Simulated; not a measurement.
C2H5OH on the (001) surface of WS2, space group R3m (No. 160) (top face towards +c; held atoms: 1, 2, 3, 4), one molecule per 34.5 Å². Starting structure (upright, lowest atom H over a top S site; the molecule's atoms stand last):

```yaml
crystal:
  lattice:
    - [6.31441, 0.00000, 0.00000]
    - [-3.15720, 5.46844, 0.00000]
    - [0.00000, 0.00000, 24.45437]
  atoms:
    - { symbol: S, position: [0.66667, 0.33333, 0.32714] }
    - { symbol: S, position: [0.66667, 0.83333, 0.32714] }
    - { symbol: S, position: [0.16667, 0.33333, 0.32714] }
    - { symbol: S, position: [0.16667, 0.83333, 0.32714] }
    - { symbol: W, position: [0.33333, 0.16667, 0.39163] }
    - { symbol: W, position: [0.33333, 0.66667, 0.39163] }
    - { symbol: W, position: [0.83333, 0.16667, 0.39163] }
    - { symbol: W, position: [0.83333, 0.66667, 0.39163] }
    - { symbol: S, position: [0.66667, 0.33333, 0.45612] }
    - { symbol: S, position: [0.66667, 0.83333, 0.45612] }
    - { symbol: S, position: [0.16667, 0.33333, 0.45612] }
    - { symbol: S, position: [0.16667, 0.83333, 0.45612] }
    - { symbol: C, position: [0.51335, 0.22326, 0.65264] }
    - { symbol: C, position: [0.40122, 0.12214, 0.59680] }
    - { symbol: O, position: [0.50166, 0.30721, 0.55721] }
    - { symbol: H, position: [0.42858, 0.07636, 0.68385] }
    - { symbol: H, position: [0.48083, 0.37472, 0.66423] }
    - { symbol: H, position: [0.71330, 0.29270, 0.65162] }
    - { symbol: H, position: [0.43161, 0.96855, 0.58548] }
    - { symbol: H, position: [0.20093, 0.04984, 0.59886] }
    - { symbol: H, position: [0.66667, 0.33333, 0.54853] }
```

All numbers below come from DFT PBE+D3(BJ), scalar-relativistic, plane waves, PAW. Settings: cutoff 420 eV, Γ-centred mesh 3×3×1 on the computed 21-atom cell, Gaussian smearing of 0.05 eV; no spin polarisation. A dipole correction removes the field between periodic images along c.

E_ads is per molecule, from the clean relaxed slab and the free relaxed molecule; negative means bound; no zero-point or thermal terms, forces under 0.04 eV/Å, and the free molecule is spin-polarised where open-shell. Heights count from the highest slab atom.

Problem. What does it relax to?

Solution. E_ads = -0.39 eV; the molecule stays whole. Final structure after 21 steps:

```xyz
21
Lattice="6.3144 0.0000 0.0000 -3.1572 5.4684 0.0000 0.0000 0.0000 24.4544" Properties=species:S:1:pos:R:3 pbc="T T T"
S     3.1572    1.8228    8.0000
S     1.5786    4.5570    8.0000
S     0.0000    1.8228    8.0000
S    -1.5786    4.5570    8.0000
W     1.5770    0.9106    9.5783
W     0.0004    3.6445    9.5784
W     4.7372    0.9115    9.5766
W     3.1568    3.6466    9.5746
S     3.1582    1.8245   11.1486
S     1.5790    4.5577   11.1552
S    -0.0017    1.8223   11.1568
S    -1.5795    4.5537   11.1532
C     3.2653    0.8673   14.7752
C     1.8457    1.2526   14.3841
O     1.6540    2.6683   14.2579
H     3.3660   -0.2251   14.8525
H     3.5428    1.3179   15.7383
H     3.9866    1.2109   14.0164
H     1.5621    0.7420   13.4426
H     1.1254    0.9328   15.1508
H     2.3166    2.9928   13.6243
```

Each end is the local minimum that its start leads to.

The reference crystal is a form of WS2, which isn't its usual structure.

Wall times, where recorded: PBE+D3(BJ) single point (3 runs, 9 to 21 atoms), 6.1 to 29 s each on 2 threads of Arm Neoverse V1; PBE+D3(BJ) cell relaxation (3 atoms), 29 s on one thread of AMD EPYC 9R45 (Zen 5); PBE+D3(BJ) relaxation (4 runs, 12 to 21 atoms), 19 s to 20 min each on 2 threads of Arm Neoverse V1. Launch command of the longest: `dft run input.yaml --threads 2 --pin off --max-ram 6144MiB --backend cpu --events-out ev --progress --plain --runs-dir out`. Each time covers all that its run computed. The hosts were shared, and the program was a development build.
